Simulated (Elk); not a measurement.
This Elk 11.2.3 (patched build) run on NbIn2S2 needs a look.

File elk.in:

```
tasks
  0

xctype
  22

rgkmax
  8.0

gmaxvr
  14.0

lmaxapw
  9

lmaxo
  8

nrmtscf
  0.4

nempty
  8

epspot
  1e-06

epsengy
  1e-05

maxscl
  80

stype
  3

swidth
  0.001837466

lradstp
  8

tforce
  .true.

sppath
  './'

avec
  6.30953213009 0.00000000000 0.00000000000
  -3.15476606513 5.46421511059 0.00000000000
  0.00000000000 0.00000000000 44.87269489455

atoms
  3
  'In.in'
  2
  0.3333333300 0.6666666600 0.3158478885   0.000 0.000 0.000
  0.3333333300 0.6666666600 0.6841521115   0.000 0.000 0.000
  'S.in'
  2
  0.3333333300 0.6666666600 0.4340932557   0.000 0.000 0.000
  0.3333333300 0.6666666600 0.5659067443   0.000 0.000 0.000
  'Nb.in'
  1
  0.6666666700 0.3333333400 0.5000000000   0.000 0.000 0.000

ngridk
  7 7 1
```

Contents of In.in:

```
 'In'                                       : spsymb
 'indium'                                   : spname
  -49.0000                                  : spzn
   209300.4102                              : spmass
  0.285714E-06    2.4300    54.7600    600    : rminsp, rmt, rmaxsp, nrmt
  16                                        : nstsp
   1   0   1   2.00000  T                   : nsp, lsp, ksp, occsp, spcore
   2   0   1   2.00000  T
   2   1   1   2.00000  T
   2   1   2   4.00000  T
   3   0   1   2.00000  T
   3   1   1   2.00000  T
   3   1   2   4.00000  T
   3   2   2   4.00000  T
   3   2   3   6.00000  T
   4   0   1   2.00000  T
   4   1   1   2.00000  F
   4   1   2   4.00000  F
   4   2   2   4.00000  F
   4   2   3   6.00000  F
   5   0   1   2.00000  F
   5   1   1   1.00000  F
   1                                        : apword
    0.1500   0  F                           : apwe0, apwdm, apwve
   0                                        : nlx
   5                                        : nlorb
   0   2                                    : lorbl, lorbord
    0.1500   0  F                           : lorbe0, lorbdm, lorbve
    0.1500   1  F
   1   2                                    : lorbl, lorbord
    0.1500   0  F                           : lorbe0, lorbdm, lorbve
    0.1500   1  F
   2   2                                    : lorbl, lorbord
    0.1500   0  F                           : lorbe0, lorbdm, lorbve
    0.1500   1  F
   1   2                                    : lorbl, lorbord
    0.1500   0  F                           : lorbe0, lorbdm, lorbve
   -2.7840   0  T
   2   2                                    : lorbl, lorbord
    0.1500   0  F                           : lorbe0, lorbdm, lorbve
   -0.6687   0  T
```

File S.in:

```
 'S'                                        : spsymb
 'sulphur'                                  : spname
  -16.0000                                  : spzn
   58450.91931                              : spmass
  0.500000E-06    2.0500    35.5775    400    : rminsp, rmt, rmaxsp, nrmt
   7                                        : nstsp
   1   0   1   2.00000  T                   : nsp, lsp, ksp, occsp, spcore
   2   0   1   2.00000  T
   2   1   1   2.00000  T
   2   1   2   4.00000  T
   3   0   1   2.00000  F
   3   1   1   2.00000  F
   3   1   2   2.00000  F
   1                                        : apword
    0.1500   0  F                           : apwe0, apwdm, apwve
   0                                        : nlx
  4    : nlorb
   0   2                                    : lorbl, lorbord
    0.1500   0  F                           : lorbe0, lorbdm, lorbve
    0.1500   1  F
   1   2                                    : lorbl, lorbord
    0.1500   0  F                           : lorbe0, lorbdm, lorbve
    0.1500   1  F
   0   2                                    : lorbl, lorbord
    0.1500   0  F                           : lorbe0, lorbdm, lorbve
   -0.6346   0  T
   2   2
    0.3000   0  F
    0.3000   1  F
```

Contents of Nb.in:

```
 'Nb'                                       : spsymb
 'niobium'                                  : spname
  -41.0000                                  : spzn
   169357.9704                              : spmass
  0.312348E-06    2.4300    48.5558    600    : rminsp, rmt, rmaxsp, nrmt
  15                                        : nstsp
   1   0   1   2.00000  T                   : nsp, lsp, ksp, occsp, spcore
   2   0   1   2.00000  T
   2   1   1   2.00000  T
   2   1   2   4.00000  T
   3   0   1   2.00000  T
   3   1   1   2.00000  T
   3   1   2   4.00000  T
   3   2   2   4.00000  T
   3   2   3   6.00000  T
   4   0   1   2.00000  F
   4   1   1   2.00000  F
   4   1   2   4.00000  F
   4   2   2   3.00000  F
   4   2   3   1.00000  F
   5   0   1   1.00000  F
   1                                        : apword
    0.1500   0  F                           : apwe0, apwdm, apwve
   0                                        : nlx
   6                                        : nlorb
   0   2                                    : lorbl, lorbord
    0.1500   0  F                           : lorbe0, lorbdm, lorbve
    0.1500   1  F
   1   2                                    : lorbl, lorbord
    0.1500   0  F                           : lorbe0, lorbdm, lorbve
    0.1500   1  F
   2   2                                    : lorbl, lorbord
    0.1500   0  F                           : lorbe0, lorbdm, lorbve
    0.1500   1  F
   0   2                                    : lorbl, lorbord
    0.1500   0  F                           : lorbe0, lorbdm, lorbve
   -2.1446   0  T
   1   2                                    : lorbl, lorbord
    0.1500   0  F                           : lorbe0, lorbdm, lorbve
   -1.2440   0  T
   2   2                                    : lorbl, lorbord
    0.1500   0  F                           : lorbe0, lorbdm, lorbve
   -0.1141   0  T
```

Potentials or basis: APW+lo.

Command:

```bash
$ OMP_NUM_THREADS=8 elk
```

Output:

```text
┌─────────────────────────────────┐
│ Elk code version 11.2.3 started │
└─────────────────────────────────┘

Error(readinput): nrmtscf < 0.5 :   0.4000000000
```

**Question.** Diagnose the run.

**Answer.** The program refused the input. The input holds a flaw that was put in on purpose: radial mesh far too coarse (nrmtscf = 0.4; lradstp = 8).

The PBEsol single point behind this (5 atoms in its input) lasted 0.01 s of wall time on 8 threads of Arm Neoverse V2. The host was shared, so the time is rough.
